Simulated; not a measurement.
# ScIn3: the effect of target pressure

ScIn3:

```xyz
4
Lattice="4.4600 0.0000 0.0000 0.0000 4.4600 0.0000 0.0000 0.0000 4.4600" Properties=species:S:1:pos:R:3 pbc="T T T"
In    2.2300    2.2300    0.0000
In    2.2300    0.0000    2.2300
In    0.0000    2.2300    2.2300
Sc    0.0000    0.0000    0.0000
```

Alike in all runs:

| Quantity | Value |
| --- | --- |
| Program | unnamed code |
| Task | relaxation of cell and atoms |
| Functional | r2SCAN |
| Potentials or basis | built-in PAW |
| Cutoff | 500 eV (not typed: the program's choice for these potentials) |
| k mesh | 6 × 6 × 6 |
| Occupations | fermi-dirac, width 0.05 eV |
| Spin | no spin polarisation |

Each run relaxes the cell or the atoms first.

| target pressure | relaxed volume (Å³/atom) |
| --- | --- |
| 0 GPa | 22.71 |
| 2 GPa | ? |
| 5 GPa | 21.27 |
| 10 GPa | 20.21 |
| 20 GPa | 18.65 |
| 30 GPa | 17.56 |

**Question.** What does the run with target pressure 2 GPa give?

**Answer.** Relaxed volume 22.07 Å³/atom.

Worked out: In Murnaghan's law V^(-B') rises as a straight line in P. The other rows fit best with B' = 3.9, V0 = 22.70 Å³/atom and B0 = 68 GPa, which gives 22.08 Å³/atom at 2 GPa, against the run's 22.07.

Caveats: the plane-wave basis is chosen anew once the cell has moved, so the energies of steps on either side of that aren't comparable; the PAW data sets come from PBE, with cores solved anew for the run's functional, which leaves a small shift of forces and pressure; the volume moved by over 15 % (some runs).

Timing: 6 timed runs behind this (r2SCAN cell relaxation; inputs of 4 atoms) took 20 to 35 s of wall time each (median 30 s), on 2 threads of Arm Neoverse V1. Launch command: `dft run input.yaml --threads 2 --pin off --max-ram 5632MiB --backend cpu --events-out ev --progress --plain --runs-dir out`. The hosts were shared, and the program was a development build.
